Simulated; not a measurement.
**Sensitivity of the gradients in TiTlWO₅F to the input**

Cell: a Materials Project structure (computed, not necessarily an observed phase).

Space group Ima2 (No. 46); a = 7.3678, b = 10.2516, c = 7.4775 Å.

| site | Wyckoff | site symmetry | x | y | z |
| --- | --- | --- | --- | --- | --- |
| Ti | 4b | m.. | 0.7500 | 0.2652 | 0.2506 |
| Tl | 4b | m.. | 0.2500 | 0.1461 | 0.9076 |
| W | 4a | ..2 | 0.0000 | 0.0000 | 0.4869 |
| O7 | 8c | 1 | 0.9341 | 0.1279 | 0.3243 |
| O9 | 4b | m.. | 0.2500 | 0.4336 | 0.0068 |
| O12 | 8c | 1 | 0.9354 | 0.1227 | 0.6906 |
| F | 4b | m.. | 0.7500 | 0.3186 | 0.5083 |

One atom of each set is listed; the run and its k-mesh use a cell of 18 atoms with edges of 7.34, 7.34, 7.34 Å.

Reference run. All values are calculated (DFT, PBE, plane waves and PAW, scalar-relativistic, 420 eV cutoff, Γ-centred 4×4×4 k-points, Fermi–Dirac smearing 0.02 eV), not measured.

Q: The input is changed as follows: `hamiltonian.xc`: pbe → rpbe; `basis.xc_grid`: not typed → 2; `hamiltonian.hubbard`: not typed → {sites: [{species: W, l: d, u_eff: 6.0}], double_counting: fll}. What happens to V_zz (10²¹ V/m²) and η?

A: 

| site | V_zz reference | η reference | V_zz changed | η changed |
| --- | --- | --- | --- | --- |
| Ti | 8.70 | 0.01 | 8.62 | 0.00 |
| Tl | 7.81 | 0.56 | 7.67 | 0.56 |
| W | 12.52 | 0.92 | 13.67 | 0.90 |
| O7 | 1.46 | 0.54 | 1.89 | 0.42 |
| O9 | 3.90 | 0.12 | 4.86 | 0.17 |
| O12 | 1.95 | 0.23 | 2.51 | 0.33 |
| F | 8.37 | 0.30 | 8.45 | 0.31 |

The largest change of V_zz is on W, from 12.52 to 13.67. In per cent, |V_zz| changes by -1 on Ti, -2 on Tl, +9 on W, +25 to +29 on O, +1 on F (all sites that start above 0.5). SCF iterations: 10 and 15.

On the reference run: The largest force is 1.0 eV/Å, so the atoms aren't at the calculated equilibrium and relaxing them would move these values. Spin–orbit coupling is left out, which by the program's warning shifts gradients at and beside heavy atoms such as Tl by some per cent, and by up to a factor of two.

Timing: of two timed runs behind this (inputs of 18 atoms), the shorter took 79 s of wall time and the longer 1.9 min, on one thread of Arm Neoverse V1. Launch command: `dft run input.yaml --threads 1 --pin off --max-ram 2560MiB --backend cpu --events-out ev --progress --plain --runs-dir out`. The hosts were shared, and the program was a development build.
